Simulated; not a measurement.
SnO2: Sn-119 Mössbauer parameters

Cell: a computed structure from the Materials Project (it need not be an observed phase), atoms as given.

Space group I4/m (No. 87); a = 10.7466, c = 3.2325 Å.

```
site  Wyckoff  site symmetry       x       y       z
  Sn       8h            m..  0.1689  0.3511  0.0000
  O5       8h            m..  0.9570  0.6610  0.5000
  O9       8h            m..  0.7944  0.8451  0.0000
```

One atom of each set is listed; the run and its k-mesh use a cell of 12 atoms with edges of 7.77, 7.77, 7.77 Å.

All values are calculated (DFT, r2SCAN, plane waves and PAW, scalar-relativistic, 500 eV cutoff, Γ-centred 8×8×8 k-points, Fermi–Dirac smearing 0.02 eV), not measured.

Isomer shifts (against SnO₂) follow from the electron density at the nucleus, δ = α(ρ − ρ₀), with α = 0.093 mm s⁻¹ a₀³ and ρ₀ = 183072.84 a₀⁻³ from a line fitted to 8 measured compounds at this level of theory (rms miss 0.14 mm/s). ΔE_Q = ½eQV_zz(1 + η²/3)^½ with Q = -0.132 b for the 23.9 keV state.

Question: What would the Sn-119 spectrum's parameters be?

Answer: 

```json
{"site": "Sn", "atoms": "4", "first shell": "6 O at 2.06–2.14 Å", "ρ − ρ₀ (a₀⁻³)": "2.0", "δ (mm/s)": "0.19", "ΔE_Q (mm/s)": "-0.61", "η": "0.41"}
```

The shift of Sn is typical of Sn(IV) in an ionic setting.

At this cell the r2SCAN pressure is -6 GPa, so with r2SCAN the cell would shrink if it were relaxed. The entry's cell may itself be off. The largest force is 0.8 eV/Å, so the atoms aren't at the calculated equilibrium and relaxing them would move these values. Without spin–orbit coupling (the program notes it for Sn) the gradients can shift by some per cent, and by up to a factor of two, as the program warns. With these PAW files V_zz is typically within 2 to 3 % of all-electron values, but misses above 10 % occur on Sn.

Cost: a run of the calculation behind this (12 atoms in its input) needed 2.5 min of wall time on one thread of Arm Neoverse V1. Launch command: `dft run input.yaml --threads 1 --pin off --max-ram 2560MiB --backend cpu --events-out ev --progress --plain --runs-dir out`. The host was shared, and the program was a development build.
